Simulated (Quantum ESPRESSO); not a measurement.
# Sn2Ir (Fm-3m) in Quantum ESPRESSO: reference runs

Reference runs on Sn2Ir: the cell as given and a disturbed copy.

All numbers are computed with Quantum ESPRESSO 7.5; they aren't measurements. Logs are shortened: lines on timing, memory, paths and dates and some standing lists are left out, and cuts for length are marked.

## Step 1: The crystal as given

Symmetry: Fm-3m, No. 225, cubic system. Conventional cell: a = 6.338 Å, b = 6.338 Å, c = 6.338 Å, α = 90.00°, β = 90.00°, γ = 90.00°. Ir (site symmetry m-3m) has 8 Sn at 2.74 Å as nearest neighbours. Sn (site symmetry -43m) is surrounded by 4 Ir at 2.74 Å.

## Step 2: Single point, PBEsol

Input file pw.in:

```
&CONTROL
  calculation = 'scf'
  prefix = 'pwscf'
  outdir = './tmp'
  pseudo_dir = './pseudo'
  tprnfor = .true.
  tstress = .true.
  disk_io = 'low'
/
&SYSTEM
  ibrav = 0
  nat = 3
  ntyp = 2
  ecutwfc = 68
  ecutrho = 544
  nbnd = 30
  occupations = 'smearing'
  smearing = 'fd'
  degauss = 0.00367493
/
&ELECTRONS
  conv_thr = 6d-10
  electron_maxstep = 120
  mixing_beta = 0.5
/
ATOMIC_SPECIES
Ir   192.2170 ir_pbesol_v1.2.uspp.F.UPF
Sn   118.7100 sn_pbesol_v1.4.uspp.F.UPF
CELL_PARAMETERS angstrom
   0.0000000000    3.1690000000    3.1690000000
   3.1690000000    0.0000000000    3.1690000000
   3.1690000000    3.1690000000    0.0000000000
ATOMIC_POSITIONS crystal
Ir     0.0000000000    0.0000000000    0.0000000000
Sn     0.7500000000    0.7500000000    0.7500000000
Sn     0.2500000000    0.2500000000    0.2500000000
K_POINTS automatic
7 7 7 0 0 0
```

Input file pp_density.in:

```
&INPUTPP
  prefix = 'pwscf'
  outdir = './tmp'
  filplot = 'density.dat'
  plot_num = 0
/
&PLOT
  nfile = 1
  filepp(1) = 'density.dat'
  iflag = 3
  output_format = 6
  fileout = 'density.cube'
/
```

Input file pp_potential.in:

```
&INPUTPP
  prefix = 'pwscf'
  outdir = './tmp'
  filplot = 'potential.dat'
  plot_num = 11
/
&PLOT
  nfile = 1
  filepp(1) = 'potential.dat'
  iflag = 3
  output_format = 6
  fileout = 'potential.cube'
/
```

Potentials or basis: GBRV 1.5 PBEsol.

Launch:

```sh
$ OMP_NUM_THREADS=1 mpirun -n 2 pw.x -nk 2 -in pw.in > pw.out
$ OMP_NUM_THREADS=1 mpirun -n 1 pp.x -in pp_density.in > pp_density.out
$ OMP_NUM_THREADS=1 mpirun -n 1 pp.x -in pp_potential.in > pp_potential.out
```

pw.out:

```text
This program is part of the open-source Quantum ESPRESSO suite
     for quantum simulation of materials; please cite
[... 13 lines left out ...]
     --------------------
     sticks:   dense  smooth     PW     G-vecs:    dense   smooth      PW
     Sum        2713    1345    379                92217    32647    5029

     Using Slab Decomposition

     bravais-lattice index     =            0
     lattice parameter (alat)  =       8.4691  a.u.
     unit-cell volume          =     429.5298 (a.u.)^3
     number of atoms/cell      =            3
     number of atomic types    =            2
     number of electrons       =        43.00
     number of Kohn-Sham states=           30
     kinetic-energy cutoff     =      68.0000  Ry
     charge density cutoff     =     544.0000  Ry
     scf convergence threshold =      6.0E-10
     mixing beta               =       0.5000
     number of iterations used =            8  plain     mixing
     Exchange-correlation= SLA  PW   PSX  PSC
                           (   1   4  10   8   0   0   0)

     celldm(1)=   8.469077  celldm(2)=   0.000000  celldm(3)=   0.000000
     celldm(4)=   0.000000  celldm(5)=   0.000000  celldm(6)=   0.000000

     crystal axes: (cart. coord. in units of alat)
               a(1) = (   0.000000   0.707107   0.707107 )
               a(2) = (   0.707107   0.000000   0.707107 )
               a(3) = (   0.707107   0.707107   0.000000 )

     reciprocal axes: (cart. coord. in units 2 pi/alat)
               b(1) = ( -0.707107  0.707107  0.707107 )
               b(2) = (  0.707107 -0.707107  0.707107 )
               b(3) = (  0.707107  0.707107 -0.707107 )

     PseudoPot. # 1 for Ir read from file:
     ir_pbesol_v1.2.uspp.F.UPF
     Pseudo is Ultrasoft + core correction, Zval = 15.0
     Generated by new atomic code, or converted to UPF format
     Using radial grid of  983 points,  7 beta functions with:
                l(1) =   0
                l(2) =   0
                l(3) =   1
                l(4) =   1
                l(5) =   1
                l(6) =   2
                l(7) =   2
     Q(r) pseudized with  8 coefficients,  rinner =    1.400   1.400   1.400
                                                       1.400   1.400

     PseudoPot. # 2 for Sn read from file:
     sn_pbesol_v1.4.uspp.F.UPF
     Pseudo is Ultrasoft + core correction, Zval = 14.0
     Generated by new atomic code, or converted to UPF format
     Using radial grid of  891 points,  6 beta functions with:
                l(1) =   0
                l(2) =   0
                l(3) =   1
                l(4) =   1
                l(5) =   2
                l(6) =   2
     Q(r) pseudized with  8 coefficients,  rinner =    1.350   1.350   1.350
                                                       1.350   1.350

     atomic species   valence    mass     pseudopotential
     Ir               15.00   192.21700     Ir( 1.00)
     Sn               14.00   118.71000     Sn( 1.00)

     48 Sym. Ops., with inversion, found

   Cartesian axes

     site n.     atom                  positions (alat units)
         1        Ir     tau(   1) = (   0.0000000   0.0000000   0.0000000  )
         2        Sn     tau(   2) = (   1.0606602   1.0606602   1.0606602  )
         3        Sn     tau(   3) = (   0.3535534   0.3535534   0.3535534  )

     number of k points=    20  Fermi-Dirac smearing, width (Ry)=  0.0037
                       cart. coord. in units 2pi/alat
        k(    1) = (   0.0000000   0.0000000   0.0000000), wk =   0.0058309
        k(    2) = (   0.1010153   0.1010153  -0.1010153), wk =   0.0466472
        k(    3) = (   0.2020305   0.2020305  -0.2020305), wk =   0.0466472
        k(    4) = (   0.3030458   0.3030458  -0.3030458), wk =   0.0466472
        k(    5) = (   0.2020305  -0.0000000   0.0000000), wk =   0.0349854
        k(    6) = (   0.3030458   0.1010153  -0.1010153), wk =   0.1399417
[... 12 lines left out ...]
        k(   19) = (  -0.1010153  -0.5050763   0.7071068), wk =   0.1399417
        k(   20) = (  -0.0000000  -0.4040610   0.6060915), wk =   0.1399417

     Dense  grid:    92217 G-vectors     FFT dimensions: (  64,  64,  64)

     Smooth grid:    32647 G-vectors     FFT dimensions: (  45,  45,  45)

     Initial potential from superposition of free atoms

     starting charge      40.4999, renormalised to      43.0000

     negative rho (up, down):  3.786E-01 0.000E+00
     Starting wfcs are   30 randomized atomic wfcs

     Self-consistent Calculation

     iteration #  1     ecut=    68.00 Ry     beta= 0.50
     Davidson diagonalization with overlap
     ethr =  1.00E-02,  avg # of iterations =  5.8

     negative rho (up, down):  3.059E-01 0.000E+00

     total energy              =    -498.06358570 Ry
     estimated scf accuracy    <       4.42601499 Ry

     iteration #  2     ecut=    68.00 Ry     beta= 0.50
     Davidson diagonalization with overlap
     ethr =  1.00E-02,  avg # of iterations =  2.0
[... 78 lines left out ...]
     iteration # 11     ecut=    68.00 Ry     beta= 0.50
     Davidson diagonalization with overlap
     ethr =  3.26E-12,  avg # of iterations =  5.1

     negative rho (up, down):  3.172E-01 0.000E+00

     End of self-consistent calculation

          k = 0.0000 0.0000 0.0000 (  4015 PWs)   bands (ev):

   -33.9749 -33.9749 -33.9749  -7.0103  -7.0103  -6.8907  -6.8907  -6.8907
    -6.7304  -6.7304  -6.7304  -6.5958  -6.5958   2.9009  10.0603  10.0603
    10.0603  12.2434  12.3265  12.3265  18.1047  18.1047  18.1047  18.4029
    18.4029  18.4029  19.0460  19.0460  19.0460  20.3121

          k = 0.1010 0.1010-0.1010 (  4047 PWs)   bands (ev):

   -33.9752 -33.9750 -33.9750  -6.9902  -6.9902  -6.8887  -6.8826  -6.8826
    -6.7379  -6.7379  -6.7351  -6.6171  -6.6171   3.1533   9.2091  10.1867
    10.1867  12.2382  12.2382  13.1937  15.6029  16.9821  16.9821  18.1846
    18.6253  18.6253  19.6385  19.9732  19.9732  22.5478
[... 8 lines left out ...]
          k = 0.3030 0.3030-0.3030 (  4068 PWs)   bands (ev):

   -33.9762 -33.9751 -33.9751  -6.8520  -6.8520  -6.8444  -6.8279  -6.8279
    -6.7920  -6.7899  -6.7899  -6.7595  -6.7595   4.9360   6.6344  10.6500
    10.6500  11.7548  12.3357  12.3357  14.6022  14.6022  15.6705  17.1132
    18.6370  18.6370  22.2025  23.0485  23.0485  24.9626

          k = 0.2020-0.0000 0.0000 (  4064 PWs)   bands (ev):

   -33.9752 -33.9750 -33.9750  -7.0063  -6.9632  -6.8984  -6.8759  -6.8759
    -6.7434  -6.7434  -6.7281  -6.6489  -6.5968   3.2392   9.1526  10.1619
    10.1619  11.9982  12.3573  13.4667  15.8878  16.0040  16.0040  18.2877
    18.7663  19.1569  19.1569  21.1138  21.1138  22.2366

          k = 0.3030 0.1010-0.1010 (  4068 PWs)   bands (ev):

   -33.9756 -33.9751 -33.9751  -6.9832  -6.9051  -6.8975  -6.8565  -6.8559
    -6.7627  -6.7614  -6.7339  -6.7110  -6.6191   3.8161   8.2496  10.3652
    10.3983  11.6521  12.3606  13.4289  14.5518  14.9399  15.6142  18.3357
    18.9792  19.2527  19.4304  22.0122  22.4588  25.0050
[... 22 lines left out ...]
          k =-0.0000-0.2020 0.2020 (  4059 PWs)   bands (ev):

   -33.9755 -33.9751 -33.9750  -6.9815  -6.9369  -6.8888  -6.8744  -6.8603
    -6.7590  -6.7457  -6.7384  -6.6747  -6.6244   3.5676   8.5020  10.1578
    10.4661  11.9607  12.2947  13.9328  14.0121  15.7789  16.6796  17.5435
    18.5206  19.5776  19.6069  20.0767  22.5167  24.1029

          k = 0.4041-0.0000 0.0000 (  4064 PWs)   bands (ev):

   -33.9759 -33.9751 -33.9751  -6.9971  -6.9157  -6.8565  -6.8423  -6.8423
    -6.7726  -6.7726  -6.7681  -6.7218  -6.5991   4.2384   8.1226  10.5148
    10.5148  10.7782  12.4286  13.3731  13.9939  13.9939  14.9980  17.8314
    20.1469  20.4903  20.4903  23.7843  23.7843  23.9335

          k = 0.5051 0.1010-0.1010 (  4058 PWs)   bands (ev):

   -33.9761 -33.9753 -33.9752  -6.9746  -6.9125  -6.8296  -6.8223  -6.8208
    -6.7975  -6.7942  -6.7908  -6.7282  -6.6215   5.0897   7.5394   9.8226
    10.7737  10.8222  12.2194  12.4302  13.2836  13.5560  15.7868  18.2258
    20.3417  20.6919  21.0780  24.4825  24.8885  24.9417

          k =-0.1010-0.5051 0.5051 (  4079 PWs)   bands (ev):

   -33.9761 -33.9756 -33.9752  -6.9207  -6.8869  -6.8823  -6.8267  -6.8149
    -6.7985  -6.7944  -6.7514  -6.7383  -6.6816   6.0968   6.6666   9.2691
    10.5975  11.1287  11.9899  12.2622  13.1593  13.5182  16.3540  19.4208
    19.6211  20.0509  21.6890  22.9329  24.0665  26.0698

          k = 0.0000-0.4041 0.4041 (  4085 PWs)   bands (ev):

   -33.9759 -33.9757 -33.9751  -6.9226  -6.8608  -6.8444  -6.8377  -6.8366
    -6.7893  -6.7785  -6.7676  -6.7659  -6.6921   5.3871   7.0273   9.6096
    10.9237  11.3227  11.4713  12.7167  12.9038  14.4288  16.6950  18.0037
    19.3052  20.4599  21.9192  22.3327  22.5058  25.3210

          k = 0.6061-0.0000 0.0000 (  4084 PWs)   bands (ev):

   -33.9764 -33.9752 -33.9752  -6.9898  -6.9293  -6.8615  -6.8148  -6.8148
    -6.7963  -6.7963  -6.7707  -6.7178  -6.6009   5.7490   7.5855   8.6543
    11.2003  11.2003  12.3964  12.4248  12.4248  12.4881  15.6902  17.7998
    22.2321  22.2321  22.3350  23.9548  24.9479  25.9405

          k =-0.0000-0.6061 0.6061 (  4091 PWs)   bands (ev):

   -33.9764 -33.9754 -33.9752  -6.9708  -6.9191  -6.8809  -6.8089  -6.8063
    -6.8048  -6.8048  -6.7495  -6.7261  -6.6226   6.3208   7.2730   8.2493
    10.8991  11.4563  11.9029  12.0720  12.7924  12.7933  16.0340  18.2133
    21.3966  21.4747  23.1196  23.6648  25.2531  25.4382

          k = 0.4041 0.2020 0.0000 (  4060 PWs)   bands (ev):

   -33.9759 -33.9753 -33.9751  -6.9656  -6.8965  -6.8426  -6.8370  -6.8256
    -6.7934  -6.7842  -6.7721  -6.7373  -6.6367   4.5338   7.6796  10.1809
    10.8598  11.0451  12.2793  12.4833  13.5320  14.7064  16.0441  18.0559
    19.1709  19.5604  20.9511  22.5131  24.0873  24.8826

          k =-0.2020-0.4041 0.6061 (  4069 PWs)   bands (ev):

   -33.9761 -33.9755 -33.9751  -6.9220  -6.8749  -6.8576  -6.8329  -6.8200
    -6.7941  -6.7914  -6.7591  -6.7568  -6.6865   5.5817   6.8690   9.9962
    10.2172  11.2131  11.9440  12.4445  13.0716  14.0531  16.8035  17.9271
    19.9393  20.1369  21.2622  22.4221  24.2383  25.9650
[... 8 lines left out ...]
          k =-0.0000-0.4041 0.6061 (  4078 PWs)   bands (ev):

   -33.9760 -33.9758 -33.9752  -6.9172  -6.9060  -6.8795  -6.8481  -6.8089
    -6.8022  -6.7779  -6.7543  -6.7118  -6.6900   6.5692   6.6575   8.9261
     9.8792  11.7420  11.7578  12.2713  12.6424  13.6612  17.1030  18.4849
    19.8240  20.9814  21.2012  23.3355  25.2380  25.6684

     the Fermi energy is    14.4592 ev

!    total energy              =    -499.57064284 Ry
     estimated scf accuracy    <          2.6E-10 Ry
     smearing contrib. (-TS)   =      -0.00061706 Ry
     internal energy E=F+TS    =    -499.57002578 Ry

     The total energy is F=E-TS. E is the sum of the following terms:
     one-electron contribution =    -138.64306937 Ry
     hartree contribution      =     102.73737010 Ry
     xc contribution           =    -135.56598914 Ry
     ewald contribution        =    -328.09833738 Ry

     convergence has been achieved in  11 iterations

     negative rho (up, down):  3.172E-01 0.000E+00

     Forces acting on atoms (cartesian axes, Ry/au):

     atom    1 type  1   force =     0.00000000    0.00000000    0.00000000
     atom    2 type  2   force =     0.00000000    0.00000000    0.00000000
     atom    3 type  2   force =     0.00000000    0.00000000    0.00000000

     Total force =     0.000000     Total SCF correction =     0.000000

     Computing stress (Cartesian axis) and pressure

     negative rho (up, down):  3.172E-01 0.000E+00
          total   stress  (Ry/bohr**3)                   (kbar)     P=       -0.15
  -0.00000099  -0.00000000   0.00000000           -0.15       -0.00        0.00
   0.00000000  -0.00000099  -0.00000000            0.00       -0.15       -0.00
   0.00000000   0.00000000  -0.00000099            0.00        0.00       -0.15

=------------------------------------------------------------------------------=
   JOB DONE.
=------------------------------------------------------------------------------=
```

It took 60 s on 2 MPI ranks of AMD EPYC 7R43 (Zen 3), shared host; peak memory 0.58 GiB.

What came out:

| Quantity | Value |
| --- | --- |
| Free energy | -6797.0049 eV |
| Pressure | 0.0 GPa |
| Band gap on the k mesh | none (metal or under the smearing width) |

Spin-orbit coupling is left out, which matters for the levels of Ir.

## Step 3: Single point, PBEsol (atoms moved at random, drawn with an rms of 0.05 Å)

Changes to pw.in since step 2:

```diff
@@ -7,3 +7,3 @@
   tstress = .true.
-  disk_io = 'low'
+  disk_io = 'nowf'
 /
@@ -33,5 +33,5 @@
 ATOMIC_POSITIONS crystal
-Ir     0.0000000000    0.0000000000    0.0000000000
-Sn     0.7500000000    0.7500000000    0.7500000000
-Sn     0.2500000000    0.2500000000    0.2500000000
+Ir    -0.0143340000    0.0127360000   -0.0045100000
+Sn     0.7592850000    0.7476920000    0.7362030000
+Sn     0.2471680000    0.2575440000    0.2459430000
 K_POINTS automatic
```

Potentials or basis: GBRV 1.5 PBEsol.

Launch:

```sh
$ OMP_NUM_THREADS=1 mpirun -n 2 pw.x -nk 2 -in pw.in > pw.out
```

Run time: 3.4 min. Hardware: 2 MPI ranks of AMD EPYC 7R43 (Zen 3), shared host; peak memory 0.86 GiB.

It converged, with:

- Free energy: -6796.9763 eV
- Pressure: 0.3 GPa
- Largest force: 0.555 eV/Å
- Band gap on the k mesh: none (metal or under the smearing width)

Forces on the atoms (eV/Å):
```
Ir  -0.385  0.327  0.152
Sn   0.518 -0.184 -0.079
Sn  -0.133 -0.143 -0.073
```

Stress tensor (GPa, compression positive):
```
 0.39 -0.09  0.01
-0.09  0.21 -0.95
 0.01 -0.95  0.25
```

Levels at points of the mesh, in eV from the Fermi level:
```tsv
k point	band 19	band 20	band 21	band 22	band 23	band 24	band 25	band 26
(0.00, 0.00, 0.00)	-2.14	-2.14	3.50	3.66	3.78	3.81	3.91	3.95
```

The run has no spin-orbit coupling, so splittings on Ir are missing.
